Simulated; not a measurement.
**TiGa: convergence with smearing width**

Input of the first run (smearing width 0.3 eV); the others differ in this setting and in those tied to it:

input.yaml

```yaml
crystal:
  lattice:
    - [2.7959607906, 0.0, 0.0]
    - [0.0, 2.7959607906, 0.0]
    - [0.0, 0.0, 3.95288802]
  atoms:
    - { symbol: Ga, position: [0.0, 0.0, 0.0] }
    - { symbol: Ti, position: [0.5, 0.5, 0.5] }
hamiltonian:
  xc: pbe
  pseudopotentials: { kind: nc, accuracy: stringent }
kpoints:
  mp_grid: { grid: [8, 8, 6] }
scf:
  occupations: { method: fermi_dirac, width: 0.3 }
output:
  forces: true
  stress: true
  eigenvalues: true
```

Potentials or basis: PseudoDojo stringent (PBE files).

Run with:

```sh
$ dft run input.yaml --threads 2 --pin off --max-ram 5632MiB --backend cpu --events-out ev --progress --plain --runs-dir out
```

The cell comes from a database or a generator and needn't be the stable form of this composition.

Hardware: 2 threads of Intel(R) Xeon(R) Processor @ 2.50GHz (Skylake/Cascade Lake), with other jobs on the host.

Task: The values tried are 0.3 eV, 0.2 eV, 0.15 eV, 0.1 eV, 0.05 eV, 0.025 eV, 0.01 eV, 0.005 eV, loosest first. From which on does the energy stay within 1 meV/atom of the tightest run that finished?

Result: From 0.025 eV on.

| smearing width | energy less the tightest run, at zero smearing (meV/atom) | pressure (GPa) | SCF cycles | CPU time (s) | peak memory (GiB) |
| --- | --- | --- | --- | --- | --- |
| 0.3 eV | -4.52 | 3.68 | 8 | 17 | 0.48 |
| 0.2 eV | -6.10 | 2.93 | 8 | 17 | 0.48 |
| 0.15 eV | -5.16 | 2.72 | 8 | 17 | 0.47 |
| 0.1 eV | -3.30 | 2.59 | 8 | 18 | 0.48 |
| 0.05 eV | -1.18 | 2.51 | 8 | 17 | 0.47 |
| 0.025 eV | -0.38 | 2.48 | 8 | 17 | 0.47 |
| 0.01 eV | -0.07 | 2.46 | 9 | 18 | 0.48 |
| 0.005 eV | 0.00 | 2.46 | 9 | 17 | 0.48 |

Against the tightest run, the pressure stays within 0.1 GPa from 0.05 eV on. Narrower smearing needs a denser k mesh, so at a fixed mesh the narrowest width isn't the most accurate. The tightest run that finished is the yardstick and may itself not be fully converged.
